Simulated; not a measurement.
Al3Ni5: what the smearing entropy tells about the Fermi level

These are results of DFT PBE, scalar-relativistic, plane waves, PAW, not measurements.

```yaml
crystal:
  lattice:
    - [3.27785, -3.70047, 0.00000]
    - [3.27785, 3.70047, 0.00000]
    - [0.00000, 0.00000, 3.72527]
  atoms:
    - { symbol: Al, position: [0.50000, 0.50000, 0.00000] }
    - { symbol: Al, position: [0.77874, 0.22126, 0.50000] }
    - { symbol: Al, position: [0.22126, 0.77874, 0.50000] }
    - { symbol: Ni, position: [0.00000, 0.00000, 0.00000] }
    - { symbol: Ni, position: [0.00000, 0.50000, 0.00000] }
    - { symbol: Ni, position: [0.50000, 0.00000, 0.00000] }
    - { symbol: Ni, position: [0.27589, 0.27589, 0.50000] }
    - { symbol: Ni, position: [0.72411, 0.72411, 0.50000] }
```

* plane-wave cutoff: 420 eV
* Γ-centred k-mesh: 8×8×10
* spin treatment: unpolarised

The same metal under several smearings of width σ, on one mesh. F is the free energy, TS the smearing's entropy term for the cell of 8 atoms, and E = F + TS. Gaussian occupations are ½ erfc[(ε − μ)/σ], and N counts both spins.

```tsv
rule	σ (eV)	F − F(narrowest) (meV/atom)	TS (meV/cell)
Fermi–Dirac	0.1	-8.152	120.725
Fermi–Dirac	0.3	-76.011	1347.148
Gaussian	0.01	0.000	0.415
Gaussian	0.05	-0.451	6.591
Gaussian	0.1	-1.534	21.307
Gaussian	0.2	-5.201	74.873
Gaussian	0.3	-10.896	161.647
Gaussian	0.5	-29.223	473.743
```

Task: For a density of states N (both spins) that is flat over the smeared range, TS = Nσ²/2 (Gaussian) and (π²/3)Nσ² (Fermi–Dirac). What N does each run give?

Result:
```tsv
rule	σ (eV)	N (states/eV a cell)
Fermi–Dirac	0.1	3.67
Fermi–Dirac	0.3	4.55
Gaussian	0.01	8.30
Gaussian	0.05	5.27
Gaussian	0.1	4.26
Gaussian	0.2	3.74
Gaussian	0.3	3.59
Gaussian	0.5	3.79
```

Equal entropy needs σ_Gauss = π√(2/3) σ_FD = 2.57 σ_FD, so a Fermi–Dirac width acts like a Gaussian one 2.57 times as large. At moderate widths N lies between 3.59 and 5.27. The drift shows structure in the density of states within the smeared window (a rise with width points to a dip at the Fermi level, a fall to a peak or a steep flank), or a mesh too coarse for the narrower widths. At the narrowest widths only the few mesh levels within σ of μ count, so N can scatter there.

Task: To second order F = E0 − TS/2 and E = E0 + TS/2. How well does E0 = (E + F)/2 undo the smearing?

Result:
```tsv
rule	σ (eV)	F − E0(narrowest) (meV/atom)	(E + F)/2 − E0(narrowest) (meV/atom)
Fermi–Dirac	0.1	-8.18	-0.63
Fermi–Dirac	0.3	-76.04	8.16
Gaussian	0.01	-0.03	0.00
Gaussian	0.05	-0.48	-0.06
Gaussian	0.1	-1.56	-0.23
Gaussian	0.2	-5.23	-0.55
Gaussian	0.3	-10.92	-0.82
Gaussian	0.5	-29.25	0.36
```

At Gaussian 0.3 eV the free energy is off by -10.92 meV/atom and the mean by -0.82. What remains is of order σ⁴ plus the mesh error of the narrowest run, which is no exact reference. Forces and stress are derivatives of F, not of E0, so they keep the σ² error.

The two smearing rules tell one story once their widths are put on a common scale: the apparent density of states falls from the narrow widths to a shallow minimum near Gaussian 0.3 eV, then rises at 0.5 eV and further at Fermi-Dirac 0.3 eV. The late rise probably comes from the Ni 3d states below the Fermi level, which only a broad window reaches. Electrons from Al and Al-Ni hybridisation largely fill the d band, leaving mixed sp-d states at the Fermi level. Shared among five Ni atoms, the values at moderate width are well below that of unpolarised elemental nickel, which suggests a weaker Stoner tendency towards ferromagnetism.

The small residual of the mean energy at Gaussian 0.5 eV is no sign of convergence. The error changes sign between 0.3 and 0.5 eV, so higher-order terms happen to cancel there, and at Fermi-Dirac 0.3 eV it reaches 8.16 meV/atom. Whether the metal is actually non-magnetic would need a spin-polarised calculation.

Cost: 8 timed runs behind this (PBE single point; inputs of 8 atoms) needed 34 to 48 s of wall time each (median 36 s), on 2 threads of Intel Xeon at 2.5 GHz (Skylake/Cascade Lake). Launch command: `dft run input.yaml --threads 2 --pin off --max-ram 5120MiB --backend cpu --events-out ev --progress --plain --runs-dir out`. The hosts were shared with other jobs. The program was a development build.
